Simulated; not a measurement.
# NbPd2 (Immm): settings compared

The runs below take NbPd2 through single point, equation of state, band structure, with r2SCAN, PBEsol.

Program: an electronic-structure code. These are calculated values, not measurements. Logs are shortened: lines on timing, memory, paths and dates and some standing lists are left out, and cuts for length are marked.

### 1 The structure

The structure is orthorhombic, space group Immm (No. 71). The conventional cell has a = 2.835 Å, b = 3.945 Å, c = 8.441 Å, α = 90.00°, β = 90.00°, γ = 90.00°. Pd (site symmetry mm2) has 5 Nb at 2.81 Å and 7 Pd at 2.81 to 2.84 Å as nearest neighbours. Nb (site symmetry mmm) has 10 Pd at 2.81 Å and 2 Nb at 2.84 Å as nearest neighbours.

The cell comes from a database or a generator and needn't be the stable form of this composition.

### 2 Single point, r2SCAN, 14.79 Å³/atom (volume scaled by 0.94)

The input, input.yaml:

```yaml
crystal:
  lattice:
    - [-1.3886751729, 1.9320280382, 4.134309621]
    - [1.3886751729, -1.9320280382, 4.134309621]
    - [1.3886751729, 1.9320280382, -4.134309621]
  atoms:
    - { symbol: Pd, position: [0.33342373, 0.33342373, 0.0] }
    - { symbol: Pd, position: [0.66657627, 0.66657627, 0.0] }
    - { symbol: Nb, position: [0.0, 0.0, 0.0] }
hamiltonian:
  xc: r2scan
  pseudopotentials: { kind: paw }
kpoints:
  mp_grid: { grid: [11, 11, 11] }
scf:
  occupations: { method: fermi_dirac, width: 0.05 }
output:
  forces: true
  stress: true
  eigenvalues: true
  write_density: true
  write_potential: true
  elf: true
  volumetric_format: npy
```

Potentials or basis: built-in PAW.

The run is started by

```
$ dft run input.yaml --threads 2 --pin off --max-ram 5632MiB --backend cpu --events-out ev --progress --plain --runs-dir out
```

The program printed:

```text
Warning: RAYON_NUM_THREADS=2 ignored (pool sized by the plan → 2); use --threads N
Engine: dft, aarch64-unknown-linux-gnu
Pseudopotentials: kind: paw
Pseudopotential: Pd, paw, valence charge 18, recommended cutoff 500 eV (meta_gga), Pd.paw
Pseudopotential: Nb, paw, valence charge 13, recommended cutoff 500 eV (meta_gga), Nb.paw
Functional definition: r2SCAN
  parameter k0 = 0.174
  parameter k1 = 0.065
  parameter a1 = 4.9479
  exchange = r2scan_x(k0 = k0, k1 = k1, a1 = a1)
  correlation = r2scan_c
Crystal: 3 atoms, lattice volume = 44.369 Å³
Basis set: ecut = 500 eV, 1105 PW (Γ), exchange–correlation on 144×144×144 points (64 copies of the dense FFT grid, shifted against one another)
Bands: 30, of which v1, the nominal top of the filled ones, is band 25 counted from 1 (24 counted from 0)
Symmetry: 8 space group operations
Space group: Immm (ITA 71), of the structure as read, at distance tolerance 3.5e-5 Å
k-points: 216 of 1331
Non-local potential: Pd, projectors of the file, l = 0: 2, l = 1: 2, l = 2: 2, l = 3: 1
Non-local potential: Nb, projectors of the file, l = 0: 3, l = 1: 2, l = 2: 2, l = 3: 1
PAW form: soft (Blöchl's): semilocal exchange-correlation on the pseudo side does not see the compensation charge
PAW frozen core: Pd, regenerated for the run's functional (the file was generated under x = pbe(κ = 0.804, μ = 0.2195149727645171), c = pbe(β = 0.06672455060314922))
PAW frozen core: Nb, regenerated for the run's functional (the file was generated under x = pbe(κ = 0.804, μ = 0.2195149727645171), c = pbe(β = 0.06672455060314922))
PAW one-centre angular grid: Pd, 590 points (default); XC on 160 Gauss nodes
PAW one-centre angular grid: Nb, 590 points (default); XC on 160 Gauss nodes
Initial density: superposition of atomic densities (neutral atoms: chi_scale 0, normalization atom), corrected by the library's trained network
Initial wavefunctions: pseudopotential atomic-orbital guess
Functional: x = r2scan, c = r2scan; τ floored in thin density (d = 2e-4 eV/Å³)
SCF iter   1: F=—  HF=-18536.347004 eV  |F-HF|=—  |Δ(HF+E_count)|=         —  Δρ=1.89e-2  dr2=2.08e-1  dr2_τ=5.15e-2  ethr=1.77e-3  ⟨swp⟩=5.7  Hψ=25848  notcnv=0
preconditioner: auto → Kerker (q_TF=auto, 2.774 Å⁻¹)  [metal: Δε(μ)=0.027 eV  Ē_g=6.847 eV  σ=0.050 eV  W_gap=0.13  n_scr=10 (ndim 8)  ℏωp=27.9 eV  f_vac=0.000  D(μ)=1.79/eV (n_scr^D=10)]
SCF iter   2: F=—  HF=-18536.356968 eV  |F-HF|=—  |Δ(HF+E_count)|=   9.96e-3  Δρ=8.44e-3  dr2=1.14e-2  dr2_τ=7.48e-3  ethr=4.25e-4  ⟨swp⟩=2.0  Hψ=9213  notcnv=0  defer=98
SCF iter   3: F=—  HF=-18536.357690 eV  |F-HF|=—  |Δ(HF+E_count)|=   7.23e-4  Δρ=4.22e-3  dr2=4.26e-3  dr2_τ=2.07e-4  ethr=2.33e-5  ⟨swp⟩=2.4  Hψ=11015  notcnv=0  defer=98
SCF iter   4: F=—  HF=-18536.357740 eV  |F-HF|=—  |Δ(HF+E_count)|=   4.98e-5  Δρ=8.14e-4  dr2=2.93e-4  dr2_τ=1.46e-5  ethr=8.68e-6  ⟨swp⟩=2.7  Hψ=9630  notcnv=0  defer=98
SCF iter   5: F=—  HF=-18536.357799 eV  |F-HF|=—  |Δ(HF+E_count)|=   5.87e-5  Δρ=2.20e-4  dr2=2.83e-5  dr2_τ=5.31e-6  ethr=5.98e-7  ⟨swp⟩=2.0  Hψ=9297  notcnv=0  defer=98
SCF iter   6: F=—  HF=-18536.357814 eV  |F-HF|=—  |Δ(HF+E_count)|=   1.55e-5  Δρ=8.47e-5  dr2=3.96e-6  dr2_τ=1.67e-7  ethr=5.77e-8  ⟨swp⟩=2.1  Hψ=9056  notcnv=0  defer=98
SCF iter   7: F=—  HF=-18536.357816 eV  |F-HF|=—  |Δ(HF+E_count)|=   1.98e-6  Δρ=2.01e-5  dr2=1.70e-7  dr2_τ=5.65e-9  ethr=8.08e-9  ⟨swp⟩=2.0  Hψ=9111  notcnv=0  defer=98
SCF iter   8: F=-18536.357817 eV  HF=-18536.357817 eV  |F-HF|=5.21e-9  |Δ(HF+E_count)|=   1.75e-7  Δρ=5.51e-6  dr2=1.11e-8  dr2_τ=4.95e-10  ethr=2.04e-10  ⟨swp⟩=10.2  Hψ=40186  notcnv=0
SCF 1 converged in 8 iterations: F = -18536.357817 eV  dr2 = 1.11e-8
SCF converged after 8 iterations
Free energy (F): -18536.357817 eV
Harris-Foulkes:  -18536.357817 eV  (|F-HF|=5.21e-9)
Internal energy: -18536.342636 eV  (E = F + TS)
E sigma→0 (E₀):  -18536.350226 eV
Entropy (-TS):   -0.015181 eV (-5.060 meV/atom)
Fermi energy:    21.230373 eV
--- Per-component energies (eV) ---
  E_band       = -330.991484
  E_kinetic    = 1429.815361
  E_local      = -4230.129994  (includes V_loc(G=0)·N_el)
  E_nonlocal   = 550.255080
  E_hartree    = 1689.653438
  E_xc         = -493.925712
  E_vxc        = -707.980363  (∫ρ·V_xc dr)
  E_paw        = -10633.068624  (= ΣΔE_a)
  E_vpaw       = -802.142844  (= ΣTr[D̂ρ^β])
  E_aug_tail   = 0.000219  (compensation charges beyond the density's cutoff)
  E_vtau       = 49.879733  (kinetic-family band-sum trace: ∫τ·v_τ [+ j·A + Jᵃ·Aᵃ] dr)
  E_ewald      = -6847.845800
  E_core_change = -1.096604  (= ΣΔE_core)
  E_smearing   = -0.015181  (= −TS)
  E_closure    = -0.000000  (closes the sum)
  Σ components = -18536.357817   (vs F -18536.357817, Δ=0.00e0)
--- Forces (eV/Å), atoms counted from 1 ---
  atom   1  Pd     0.00000000     0.00000000    -0.03072513
  atom   2  Pd     0.00000000     0.00000000     0.03072513
  atom   3  Nb     0.00000000     0.00000000     0.00000000
  max |Σ_I F_I| component: 3.47e-18 eV/Å
--- Stress (GPa, compression-positive) ---
       11.796559       0.000000       0.000000
        0.000000      13.047705       0.000000
        0.000000       0.000000      12.426062
  P = ⅓ Tr σ = 12.4234 GPa (124.234 kbar)
--- Band table (eV; the first three rows and the last of 216) ---
  k-point 0: bands = ["-66.1061", "-66.0565", "-35.7678", "-31.1158", "-31.0992", "-30.9252", "-30.9051", "-30.8409", "-30.7662", "-11.1808", "-11.1101", "-10.4234", "13.2980", "15.8033", "16.4503", "16.7387", "17.0220", "17.4136", "17.6917", "17.7104", "18.8102", "18.9228", "19.0370", "19.7196", "20.2888", "20.9904", "23.8600", "24.7217", "26.9178", "29.9781"]
  k-point 1: bands = ["-66.1031", "-66.0567", "-35.7559", "-31.1096", "-31.0997", "-30.9271", "-30.9099", "-30.8479", "-30.7851", "-11.1684", "-11.1035", "-10.5287", "13.6330", "15.9570", "16.5928", "16.7190", "16.8430", "17.4159", "17.5002", "17.7588", "18.7084", "18.7121", "19.1823", "19.4103", "21.0410", "21.0958", "23.4810", "24.5075", "27.5342", "29.9191"]
  k-point 2: bands = ["-66.0952", "-66.0572", "-35.7233", "-31.0990", "-31.0926", "-30.9376", "-30.9304", "-30.8589", "-30.8333", "-11.1359", "-11.0840", "-10.8039", "14.4823", "16.2949", "16.3913", "16.5953", "16.8197", "17.4114", "17.4961", "17.7066", "18.2626", "18.7193", "19.1930", "20.1082", "21.4677", "21.5261", "22.8473", "23.8673", "28.5971", "29.7314"]
  k-point 215: bands = ["-66.0940", "-66.0659", "-35.7625", "-31.1242", "-31.0118", "-30.9820", "-30.9134", "-30.8641", "-30.7728", "-11.1865", "-11.0941", "-10.5267", "14.9271", "15.3585", "15.6361", "16.0516", "16.5604", "17.1670", "17.7299", "18.3310", "18.5244", "19.1782", "19.3334", "20.0906", "20.4050", "23.3351", "23.5081", "23.9447", "24.2842", "26.5410"]
```

rho_z.tsv:

```text
# z_ang	rho[e/angstrom^3]
# format = dft-planar-average/11
# lattice	-1.388675173	1.932028038	4.134309621
# lattice	1.388675173	-1.932028038	4.134309621
# lattice	1.388675173	1.932028038	-4.134309621
# sites	3
# site	46	0.000000000	0.000000000	2.756953870
# site	46	0.000000000	0.000000000	5.511665372
# site	41	0.000000000	0.000000000	0.000000000
0.000000	2.215724e0
0.132502	2.196242e0
0.265004	2.137847e0
0.397507	2.041015e0
0.530009	1.907550e0
0.662511	1.741660e0
[... 28 lines left out ...]
4.505076	2.137847e0
4.637578	2.196242e0
```

v_z.tsv:

```text
# z_ang	v_es[eV]	v_tot[eV]
# format = dft-planar-average/11
# xc	r2scan
# density_cutoff_ev	2000
# datasets	Pd=:simpson_from_first_knot:soft:shift=0	Nb=:simpson_from_first_knot:soft:shift=0
# lattice	-1.388675173	1.932028038	4.134309621
# lattice	1.388675173	-1.932028038	4.134309621
# lattice	1.388675173	1.932028038	-4.134309621
# sites	3
# site	46	0.000000000	0.000000000	2.756953870
# site	46	0.000000000	0.000000000	5.511665372
# site	41	0.000000000	0.000000000	0.000000000
0.000000	-4.860703e-1	-1.752538e1
0.132502	-3.028638e-1	-1.731044e1
0.265004	2.366348e-1	-1.668155e1
0.397507	1.103625e0	-1.567241e1
0.530009	2.254907e0	-1.431521e1
0.662511	3.638890e0	-1.264454e1
[... 28 lines left out ...]
4.505076	2.366348e-1	-1.668155e1
4.637578	-3.028638e-1	-1.731044e1
```

Wall time 28 s (2 threads of Arm Neoverse V2, shared host); peak memory 0.71 GiB.

What came out:

| Quantity | Value |
| --- | --- |
| Free energy | -18536.3578 eV |
| Pressure | 12.4 GPa |
| Largest force | 0.031 eV/Å |
| Band gap on the k mesh | none (metal or under the smearing width) |

Caveat: the PAW data sets come from PBE, with cores solved anew for the run's functional, which leaves a small shift of forces and pressure.

### 3 Single point, r2SCAN, 15.10 Å³/atom (volume scaled by 0.96)

The input, input.yaml:

```yaml
crystal:
  lattice:
    - [-1.3984548978, 1.9456343177, 4.1634254368]
    - [1.3984548978, -1.9456343177, 4.1634254368]
    - [1.3984548978, 1.9456343177, -4.1634254368]
  atoms:
    - { symbol: Pd, position: [0.33342373, 0.33342373, 0.0] }
    - { symbol: Pd, position: [0.66657627, 0.66657627, 0.0] }
    - { symbol: Nb, position: [0.0, 0.0, 0.0] }
hamiltonian:
  xc: r2scan
  pseudopotentials: { kind: paw }
kpoints:
  mp_grid: { grid: [11, 11, 11] }
scf:
  occupations: { method: fermi_dirac, width: 0.05 }
output:
  forces: true
  stress: true
  eigenvalues: true
```

Potentials or basis: built-in PAW.

The run is started by

```
$ dft run input.yaml --threads 2 --pin off --max-ram 5632MiB --backend cpu --events-out ev --progress --plain --runs-dir out
```

It took 18 s on 2 threads of Arm Neoverse V2, shared host; peak memory 0.63 GiB.

Results (log left out):

- Free energy: -18536.4148 eV
- Pressure: 7.0 GPa
- Largest force: 0.011 eV/Å
- Band gap on the k mesh: none (metal or under the smearing width)

Caveat: the PAW data sets come from PBE, with cores solved anew for the run's functional, which leaves a small shift of forces and pressure.

(Part 1 of 2 ends here.)
